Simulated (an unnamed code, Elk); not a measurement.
**HgS (P3_221): several responses side by side**

The conventional cell has a = 4.145 Å, b = 4.145 Å, c = 9.496 Å, α = 90.00°, β = 90.00°, γ = 120.00°. Hg (atom 1) is surrounded by 2 S at 2.37 Å. S (atom 4) has 2 Hg at 2.37 Å as nearest neighbours.

The unnamed code runs use the cell relaxed by PAW under their functional, Elk runs the cell as listed.

Problem. How far does TB-mBJ open the gap? (TB-mBJ, all-electron APW+lo in Elk 11.2.3 with local patches, scalar-relativistic; a = 4.145, c = 9.496 Å; k mesh 6×6×4, Fermi-Dirac smearing of 0.027 eV, RKmax 7.5; semilocal: PBEsol on 6×6×4)

Solution. Kohn-Sham gaps on a k mesh: semilocal gap = 1.34 eV, TB-mBJ gap = 2.14 eV, c = 1.28.

Problem. How does it vibrate? (LDA, all-electron LAPW in the unnamed code, scalar-relativistic; a = 4.036, c = 9.284 Å; k mesh 6×6×2, fixed occupations, basis error target 0.5 meV/atom; q mesh 1×1×1)

Solution. Harmonic phonons by finite displacements (no LO-TO term; negative means unstable): highest mode = 326 cm⁻¹, lowest optical at Γ = 32.8 cm⁻¹.

Problem. How does it screen a field? (LDA, PAW on the unnamed code's default frozen-core files (fitted under PBE), scalar-relativistic; a = 4.036, c = 9.284 Å; k mesh 6×6×2, fixed occupations, cutoff 420 eV)

Solution. Dielectric response and Born charges by linear response (direction means): ε∞ = 10.80, largest |Z*| = 2.25 e, ε₀ = 26.1.

Problem. How stiff is it? (LDA, all-electron LAPW in the unnamed code, scalar-relativistic; a = 4.036, c = 9.284 Å; k mesh 6×6×2, strains of ±0.005, fixed occupations, basis error target 1 meV/atom)

Solution. Elastic moduli (Hill averages, relaxed ions; θ_D from sound speeds over directions): B = 36.6 GPa, G = 18.3 GPa, C11 = 57.2 GPa, C33 = 69.9 GPa, C44 = 22.8 GPa, ν = 0.286, θ_D = 167 K.

Caveats: no spin-orbit coupling on heavy atoms; TB-mBJ has no energy functional, levels alone carry meaning (TB-mBJ); zone-boundary modes aren't tested (phonons, field response); frozen-core PAW files fitted under PBE, their cores solved anew for the functional of the run (field response); field response not resolved by the mesh (field response); constants at zero field, no piezoelectric stiffening (moduli); semilocal gaps are low, so ε∞ comes out large.

Wall time of the runs, where recorded: LDA phonon run in the unnamed code (2 runs), 4.1 to 20 min each on 2 threads of Arm Neoverse V1; LDA elastic-constant run in the unnamed code (6 atoms), 32 min on 2 threads of Intel Xeon Platinum 8488C (Sapphire Rapids). The hosts were shared, so the times are rough. The unnamed code was a development build.
